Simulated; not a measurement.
LaMg$_{3}$, DFT, LDA, all-electron PAW with datasets made for the crystal, scalar-relativistic, run on 1 thread of AMD EPYC 7R43 64-Core Processor (Zen 3) on a shared host.

The cell is COD entry 1522791, as deposited and not checked against the literature; nothing was relaxed. It is an old determination, and later ones may differ. The listed cell was then made from it by scaling, straining or moving an atom.

Command: `dft run input.yaml --threads 1 --pin off --max-ram 4096MiB --backend cpu --events-out ev --progress --plain --runs-dir out`

```yaml
crystal:
  lattice:
    - [0.0, 3.6958654146, 3.6958654146]
    - [3.6958654146, 0.0, 3.6958654146]
    - [3.6958654146, 3.6958654146, 0.0]
  atoms:
    - { symbol: La, position: [0.0, 0.0, 0.0] }
    - { symbol: Mg, position: [0.5, 0.5, 0.5] }
    - { symbol: Mg, position: [0.25, 0.25, 0.25] }
    - { symbol: Mg, position: [0.75, 0.75, 0.75] }
kpoints:
  mp_grid: { grid: [9, 9, 9] }
scf:
  occupations: { method: fermi_dirac, width: 0.03 }
hamiltonian:
  xc: lda
  pseudopotentials: { kind: all_electron, datasets: crystal }
output:
  forces: true
  stress: true
  eigenvalues: true
  efg: { contact_densities: true }
```

Q: How large is the problem that the program sets up?

A: 35 irreducible k-points, 869 plane waves at Γ, 21 bands.

Q: About how long does it take, and how much memory does it use?

A: 14 s of wall time for 9 SCF iterations, with a peak of 0.56 GiB. Times on shared machines scatter by tens of per cent.

Q: And the same cell and mesh by PAW with the default files, asked for forces, stress, eigenvalues, efg, on the same hardware?

A: 8.3 s, peak memory 0.49 GiB.
